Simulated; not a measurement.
**B5H9, one structure, two calculations**

Cell: a computed structure from the Materials Project (it need not be an observed phase), atoms as given.

Space group I4mm (No. 107); a = 7.2459, c = 5.3101 Å.

| site | Wyckoff | site symmetry | x | y | z |
| --- | --- | --- | --- | --- | --- |
| B1 | 2a | 4mm | 0.0000 | 0.0000 | 0.7696 |
| B2 | 8d | .m. | 0.0000 | 0.8256 | 0.9811 |
| H6 | 2a | 4mm | 0.0000 | 0.0000 | 0.5469 |
| H7 | 8d | .m. | 0.0000 | 0.6635 | 0.9553 |
| H11 | 8c | ..m | 0.8686 | 0.8686 | 0.1502 |

One atom of each set is listed; the run and its k-mesh use a cell of 14 atoms with edges of 5.77, 5.77, 5.77 Å.

First run. Method: Kohn–Sham DFT, PBE, plane waves and PAW, scalar-relativistic, 420 eV cutoff, Γ-centred 7×7×7 k-points, Fermi–Dirac smearing 0.05 eV.

```tsv
site	V_zz (10²¹ V/m²)	η
B1	-0.48	0.00
B2	-1.92	0.51
H6	2.18	0.00
H7	2.08	0.05
H11	-0.97	0.04
```

Second run. The same atoms and settings, except that the functional is PBEsol.

Problem. Given the first result, estimate the second.

Solution. 

```json
{"site": "B1", "V_zz": "-0.49", "η": "0.00", "change of V_zz": "-0.01"}
{"site": "B2", "V_zz": "-1.89", "η": "0.50", "change of V_zz": "+0.03"}
{"site": "H6", "V_zz": "2.20", "η": "0.00", "change of V_zz": "+0.02"}
{"site": "H7", "V_zz": "2.10", "η": "0.05", "change of V_zz": "+0.02"}
{"site": "H11", "V_zz": "-0.99", "η": "0.04", "change of V_zz": "-0.02"}
```

No V_zz moves by more than 0.03. In per cent, |V_zz| changes by -2 on B, +1 on H (all sites that start above 0.5).

For the second run: The largest force is 0.5 eV/Å, so the atoms aren't at the calculated equilibrium and relaxing them would move these values.

Of two timed runs behind this (inputs of 14 atoms), the shorter needed 18 s of wall time and the longer 22 s, on one thread of Arm Neoverse V1. Launch command: `dft run input.yaml --threads 1 --pin off --max-ram 2560MiB --backend cpu --events-out ev --progress --plain --runs-dir out`. The hosts were shared, and the program was a development build.
